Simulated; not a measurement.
Space group Cmcm (No. 63). a = 3.299 Å, b = 8.743 Å, c = 3.167 Å, α = 90.00°, β = 90.00°, γ = 90.00°
| atom | site | symmetry | x | y | z |
| --- | --- | --- | --- | --- | --- |
| Nb | 4c | m2m | 0.0000 | 0.1453 | 0.2500 |
| B | 4c | m2m | 0.0000 | 0.4417 | 0.2500 |

Equation of state of this NbB structure (not necessarily the ground state), with shape and atoms relaxed at each volume where symmetry leaves them free. It has no gap at any of these volumes. Method: DFT r2SCAN, scalar-relativistic, plane waves, PAW.

Cutoff 500 eV; k points 14×14×14 on the computed 4-atom cell (Γ-centred); Gaussian smearing, width 0.10 eV; no spin polarisation.

```json
{"V (Å³/atom)": "10.732", "E − E(largest V) (meV/atom)": "7.12", "P (GPa)": "19.08"}
{"V (Å³/atom)": "11.074", "E − E(largest V) (meV/atom)": "-22.39", "P (GPa)": "8.82"}
{"V (Å³/atom)": "11.417", "E − E(largest V) (meV/atom)": "-31.56", "P (GPa)": "0.01"}
{"V (Å³/atom)": "11.759", "E − E(largest V) (meV/atom)": "-23.27", "P (GPa)": "-7.55"}
{"V (Å³/atom)": "12.102", "E − E(largest V) (meV/atom)": "0.00", "P (GPa)": "-14.02"}
```

Problem. Fit a third-order Birch–Murnaghan equation to E(V).

Solution. V0 = 11.42 Å³/atom, B0 = 272 GPa, B0' = 4.1.

Cost: 5 runs of about 10 core-minutes in all, on Intel Xeon 6975P-C (Granite Rapids) (shared hosts).